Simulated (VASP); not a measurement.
A run of VASP 6.6.1:

Contents of INCAR:

```
SYSTEM = SnS2
ALGO     = Fast           ! electronic algorithm
EDIFF    = 1E-7           ! SCF threshold, eV
ENCUT    = 520            ! plane-wave cutoff, eV
GGA      = PS             ! functional
ISIF     = 2              ! what is computed and relaxed
ISMEAR   = 0              ! smearing method
LASPH    = .TRUE.         ! aspherical terms in the spheres
LCHARG   = .FALSE.        ! write CHGCAR
LREAL    = .FALSE.        ! projectors in reciprocal space
LWAVE    = .FALSE.        ! write WAVECAR
NBANDS   = 20             ! bands
NELM     = 100            ! most SCF steps
PREC     = Accurate       ! precision mode
SIGMA    = 0.05           ! smearing width, eV
```

KPOINTS

```
k-points
0
G
  9 9 6
  0 0 0
```

The input POSCAR:

```
SnS2
1.0
    3.5983003419      0.0000000000      0.0000000000
   -1.7991501709      3.1162195065      0.0000000000
    0.0000000000      0.0000000000      5.4940000000
Sn S
1 2
Direct
    0.0000000000      0.0000000000      0.0000000000
    0.6987568323      0.3975136645      0.2274966509
    0.3333333333      0.6666666667      0.7361000000
```

Potentials or basis: VASP PAW PBE potentials, release 64 (Sn_d, S).

The run is started by

```bash
$ cat potpaw_PBE.64/Sn_d/POTCAR potpaw_PBE.64/S/POTCAR > POTCAR
$ mpirun -np 1 vasp_std > vasp.out
```

Hardware: 1 thread of Intel(R) Xeon(R) Platinum 8488C (Sapphire Rapids) (shared host).

**Question.** Estimate the wall time of this run.

**Answer.** Run time: 4.3 min on 1 thread of Intel(R) Xeon(R) Platinum 8488C (Sapphire Rapids), with other jobs on the host, peak memory 0.28 GiB. Counts: scf iterations 16, k points 140.
